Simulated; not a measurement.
NbRh:

```xyz
4
Lattice="4.5100 0.0000 0.0000 0.0000 2.8130 0.0000 0.0000 0.0000 4.8080" Properties=species:S:1:pos:R:3 pbc="T T T"
Rh    3.3825    1.4065    1.5770
Rh    1.1275    1.4065    3.2310
Nb    3.3825    0.0000    3.9329
Nb    1.1275    0.0000    0.8751
```

- Program: an electronic-structure code
- Task: relaxation of cell and atoms
- Functional: PBE
- Potentials or basis: built-in PAW
- Cutoff: 420 eV (not typed: the program's choice for these potentials)
- k mesh: 5 × 7 × 5
- Occupations: fermi-dirac, width 0.05 eV
- Spin: no spin polarisation

At the start: volume 15.25 Å³/atom.

Where does the relaxation end?

It ends after 7 steps and the volume is 15.97 Å³/atom (+4.7 %); space group Pmma (No. 51, to 0.05 Å).

The path:
```tsv
step	energy change (eV)	largest force (eV/Å)	volume (Å³)
1	0.0000	0.7294	61.00
2	-0.1719	0.0492	64.27
3	-0.1747	0.0076	63.91
4	-0.1748	0.0046	63.87
5	-0.1761	0.0047	63.87
6	-0.1761	0.0016	63.87
7	-0.1761	0.0016	63.87
```

Final structure:
```xyz
4
Lattice="4.5947 0.0000 0.0000 0.0000 2.8343 0.0000 0.0000 0.0000 4.9044" Properties=species:S:1:pos:R:3 pbc="T T T"
Rh    3.4460    1.4171    1.5284
Rh    1.1487    1.4171    3.3760
Nb    3.4460    0.0000    3.9352
Nb    1.1487    0.0000    0.9692
```

Caveat: the plane-wave basis is chosen anew once the cell has moved, so the energies of steps on either side of that aren't comparable.

Run time: the PBE cell relaxation behind this (4 atoms in its input) took 18 s of wall time on 2 threads of Arm Neoverse V2, with a peak memory of 0.38 GiB. Launch command: `dft run input.yaml --threads 2 --pin off --max-ram 5632MiB --backend cpu --events-out ev --progress --plain --runs-dir out`. The host was shared, and the program was a development build.
